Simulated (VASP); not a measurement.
The system is ZrV2.

```
Zr V
1.0
     0.00000    3.71500    3.71500
     3.71500    0.00000    3.71500
     3.71500    3.71500    0.00000
Zr V
2 4
Direct
  0.75000 0.75000 0.75000
  0.50000 0.50000 0.50000
  0.12500 0.62500 0.12500
  0.12500 0.12500 0.62500
  0.62500 0.12500 0.12500
  0.12500 0.12500 0.12500
```

```yaml
Program: VASP 6.6.1
Task: single point
Functional: PBE
Potentials_or_basis: VASP PAW PBE potentials, release 64 (Zr_sv, V_sv)
Cutoff: 520 eV
k_mesh: 6 × 6 × 6
Occupations: fermi-dirac, width 0.05 eV
Spin: collinear spin, ferromagnetic start
Starting_moments: "[0.0, 0.0, 2.0, 2.0, 2.0, 2.0] μB"
```

On this cell: pressure -3.8 GPa; largest force zero by symmetry; net moment 0.00 μB per cell; band gap on the k mesh none (metal or under the smearing width).

The same run follows on a disturbed copy (atoms moved at random, drawn with an rms of 0.05 Å):

```
Zr V
1.0
     0.00000    3.71500    3.71500
     3.71500    0.00000    3.71500
     3.71500    3.71500    0.00000
Zr V
2 4
Direct
  0.73991 0.75392 0.75456
  0.49531 0.49841 0.51233
  0.13024 0.63312 0.12147
  0.13240 0.12305 0.61208
  0.63135 0.13430 0.11859
  0.12550 0.12958 0.12408
```

Q: What does the disturbed cell give?

A: The energy (extrapolated to zero smearing) moves by +4.9 meV/atom; pressure -3.6 GPa; largest force 0.404 eV/Å; net moment 0.00 μB per cell; band gap on the k mesh none (metal or under the smearing width).

Forces in eV/Å, atoms in the order of the input:
```
Zr  -0.114  0.207  0.262
Zr  -0.213 -0.260  0.224
V   -0.022 -0.026 -0.101
V    0.214  0.023 -0.110
V    0.054  0.032 -0.116
V    0.081  0.024 -0.160
```

Stress tensor (GPa, compression positive):
```
-3.62 -0.01  0.19
-0.01 -3.56  0.05
 0.19  0.05 -3.71
```

Timing: of two timed runs behind this (PBE single point; inputs of 6 atoms), the shorter took 2.8 min of wall time and the longer 23 min, on one MPI rank of Intel Xeon Platinum 8559C (Emerald Rapids). Launch command: `mpirun -np 1 vasp_std > vasp.out`. The hosts were shared, so the times are rough.
